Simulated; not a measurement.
# MgO with nitrogen replacing O: Gradients around a point defect

Defect: nitrogen replacing O, cell charge -1, 54 atoms; a supercell of MgO (rock salt type, Fm-3m) built from a refined structure from the COD (the entry's cell lengths or inner coordinates differ somewhat from later room-temperature determinations), with all atoms left at the host's positions.

```cif
data_Mg27NO26
_symmetry_space_group_name_H-M 'Fm-3m'
_symmetry_Int_Tables_number 225
_cell_length_a 12.6510
_cell_length_b 12.6510
_cell_length_c 12.6510
_cell_angle_alpha 90.000
_cell_angle_beta 90.000
_cell_angle_gamma 90.000
loop_
_atom_site_label
_atom_site_type_symbol
_atom_site_symmetry_multiplicity
_atom_site_Wyckoff_symbol
_atom_site_fract_x
_atom_site_fract_y
_atom_site_fract_z
Mg1 Mg 32 f 0.3333 0.8333 0.8333
Mg2 Mg 24 e 0.5000 0.0000 0.8333
Mg6 Mg 48 h 0.8333 0.1667 0.0000
Mg27 Mg 4 a 0.0000 0.5000 0.5000
N N 4 b 0.5000 0.0000 0.0000
O29 O 48 i 0.6667 0.1667 0.0000
O32 O 32 f 0.8333 0.1667 0.1667
O42 O 24 e 0.0000 0.5000 0.3333
```

One atom of each set is listed; the run and its k-mesh use a cell of 54 atoms with edges of 8.95, 8.95, 8.95 Å.

Level of theory: DFT, PBE, plane waves and PAW, scalar-relativistic, 420 eV cutoff, Γ-centred 3×3×3 k-points, Fermi–Dirac smearing 0.01 eV, cell charge -1.

V_zz is the principal component of the electric field gradient with the largest magnitude, η = (V_xx − V_yy)/V_zz and C_Q = eQV_zz/h.

Moments used: Q(14N) = 20.44 mb; Q(25Mg) = 199.4 mb; Q(17O) = -25.58 mb.

Problem. What gradients do the nuclei at and around the defect feel?

Solution. The run is not spin-polarised.

```
site  atoms alike  distance (Å)  V_zz (10²¹ V/m²)     η  C_Q (MHz)
   N            1          0.00              0.00     –          0
 Mg2            6          2.11             -1.44  0.00      -6.94
 O29           12          2.98             -1.25  0.10      0.774
 Mg1            8          3.65             0.005  0.00      0.026
 O42            6          4.22             -0.15  0.00      0.095
 Mg6           12          4.71              0.13  0.64      0.625
 O32            8          5.16              0.30  0.00     -0.188
Mg27            1          6.33              0.00     –          0
```

In the pure host every site is cubic and has no gradient, so all of these come from the defect and its images; values under about 0.05 can also be numerical noise.

The impurity has 6 Mg at 2.11 Å.

The defect repeats with the cell of 54 atoms, so it feels its images. Mg6, O32 and Mg27 lie about as near to a second image as to the first, so V_zz and η there (zeros too) aren't those beside a lone defect. A uniform background compensates the cell's charge. The neighbours have not yet relaxed around the defect (largest force 1.3 eV/Å), and relaxing can change the values around it severalfold.

The run behind this (54 atoms in its input) needed 50 s of wall time on one thread of Intel Xeon Platinum 8559C (Emerald Rapids). Launch command: `dft run input.yaml --threads 1 --pin off --max-ram 3072MiB --backend cpu --events-out ev --progress --plain --runs-dir out`. The machine was shared with other jobs. The program was a development build.
